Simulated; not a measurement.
## Zr3Cd: what symmetry allows forces and stress to be

```
Zr Cd
1.0
     4.34513   -0.02704   -0.13793
    -0.02704    4.34513   -0.13793
    -0.13793   -0.13793    4.74610
Zr Cd
3 1
Direct
  0.99222 0.49415 0.51997
  0.50585 0.00778 0.48003
  0.48496 0.51504 0.00000
  0.01696 0.98304 0.00000
```

These are results of an electronic-structure code, DFT PBE, scalar-relativistic, plane waves, PAW, not measurements.

Settings: cutoff 420 eV, Γ-centred mesh 8×8×8 on the computed 4-atom cell, Gaussian smearing of 0.10 eV; no spin polarisation.

This distorted cell has space group C2, with 2 operations.

**Question.** Without a calculation: in which directions can each atom feel a force?

**Answer.** A force must be left unchanged by every operation that keeps its atom in place, so it lies in the space that those operations leave fixed. Atoms that the group maps onto each other feel forces of one size.
```tsv
atom	site symmetry	operations at the site	equivalent to atom	allowed force (Cartesian)
Zr1	1	1	1	any direction
Zr2	1	1	1	any direction
Zr3	2	2	3	along (0.71, -0.71, 0.00)
Cd4	2	2	4	along (0.71, -0.71, 0.00)
```

That leaves 5 independent force components of 12, tied by 1 condition that the forces sum to zero, so 4 remain. A relaxation in this cell that keeps the symmetry moves the atoms in these directions alone.

**Question.** And the stress tensor?

**Answer.** It must be invariant under the point group, which leaves 4 independent components: xx = yy, yz = xz.

**Question.** Do the computed values obey this?

**Answer.** Yes. Forces (eV/Å):
```
Zr1  0.188  0.198 -0.632
Zr2 -0.198 -0.188  0.632
Zr3  0.751 -0.751  0.000
Cd4 -0.741  0.741  0.000
```

Stress (GPa, compression positive, xx yy zz yz xz xy): 2.14 2.14 -3.28 2.92 2.92 -0.16. The program imposes the same operations on density, forces and stress, so this confirms the analysis and is no independent test of the calculation.

The PBE single point behind this (4 atoms in its input) took 44 s (wall time) on one thread (processor not recorded). The program was a development build.
